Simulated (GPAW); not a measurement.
# YbP in GPAW: convergence with convergence criteria

YbP:

```
Yb P
1.0
     0.00000    2.77575    2.77575
     2.77575    0.00000    2.77575
     2.77575    2.77575    0.00000
Yb P
1 1
Direct
  0.50000 0.50000 0.50000
  0.00000 0.00000 0.00000
```

- Program: GPAW 26.7.0
- Task: convergence study
- Functional: PBE
- Potentials or basis: GPAW PAW data sets (gpaw-data 1.2.1)
- Cutoff: 800 eV
- Basis: pw
- k mesh: 6 × 6 × 6
- Occupations: fermi-dirac, width 0.05 eV
- Spin: collinear spin, ferromagnetic start
- Starting moments: [1.0, 0.0] μB

These are the settings of the first run; the series varies convergence criteria, with any setting tied to it.

Hardware: 1 thread of Intel(R) Xeon(R) 6975P-C (Granite Rapids) (shared host).

```csv
convergence criteria,"energy less the tightest run, at zero smearing (meV/atom)",largest site moment (μB),SCF cycles,CPU time (s),peak memory (GiB)
density=0.001 energy=0.01 eigenstates=0.0001,0.01,0.01,19,52,0.23
default,0.00,0.00,21,61,0.23
density=1e-05 energy=1e-05,0.00,0.00,23,65,0.23
density=1e-05 forces=0.0001,0.00,0.00,24,67,0.23
density=1e-06 energy=1e-06 eigenstates=1e-10,0.00,0.00,24,67,0.23
```

Against the tightest run, the energy stays within 1 meV/atom from density=0.001 energy=0.01 eigenstates=0.0001 on; the largest site moment stays within 0.02 μB from density=0.001 energy=0.01 eigenstates=0.0001 on. The tightest run that finished is the yardstick and may itself not be fully converged.

Caveat, for the tightest run too: one-centre terms of the f shell are cut off. The state reached can hang on the start; a lower one may exist.
